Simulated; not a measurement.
Energy and pressure of VClO against volume, without spin

These are results of an electronic-structure code, DFT PBE+U, scalar-relativistic, plane waves, PAW, not measurements.

```yaml
crystal:
  lattice:
    - [3.30000, 0.00000, 0.00000]
    - [0.00000, 3.78000, 0.00000]
    - [0.00000, 0.00000, 7.91000]
  atoms:
    - { symbol: V, position: [0.00000, 0.50000, 0.11480] }
    - { symbol: V, position: [0.50000, 0.00000, 0.88520] }
    - { symbol: Cl, position: [0.50000, 0.50000, 0.32790] }
    - { symbol: Cl, position: [0.00000, 0.00000, 0.67210] }
    - { symbol: O, position: [0.50000, 0.50000, 0.95420] }
    - { symbol: O, position: [0.00000, 0.00000, 0.04580] }
```

The plane-wave cutoff is 420 eV and the Γ-centred k-mesh is 8×8×4. The occupation rule is Gaussian smearing, 0.02 eV, the U_eff on Löwdin-orthogonalised atomic d orbitals is V 3.25 eV and the spin treatment is unpolarised.

The cell is scaled evenly at fixed fractional positions, V₀ being the volume of the cell shown; start: no spin polarisation. Energies are extrapolated to zero smearing. A spin-polarised state can lie lower, at larger volumes above all.

| V/V₀ | E above lowest (meV/atom) | P (GPa) |
| --- | --- | --- |
| 0.960 | 29.0 | 8.7 |
| 1.000 | 4.6 | 3.4 |
| 1.040 | 0.0 | -1.0 |
| 1.100 | 22.3 | -6.0 |
| 1.180 | 92.1 | -10.7 |

Cost: 5 runs of about 1.9 core-minutes in all, on Arm Neoverse V2 (shared hosts).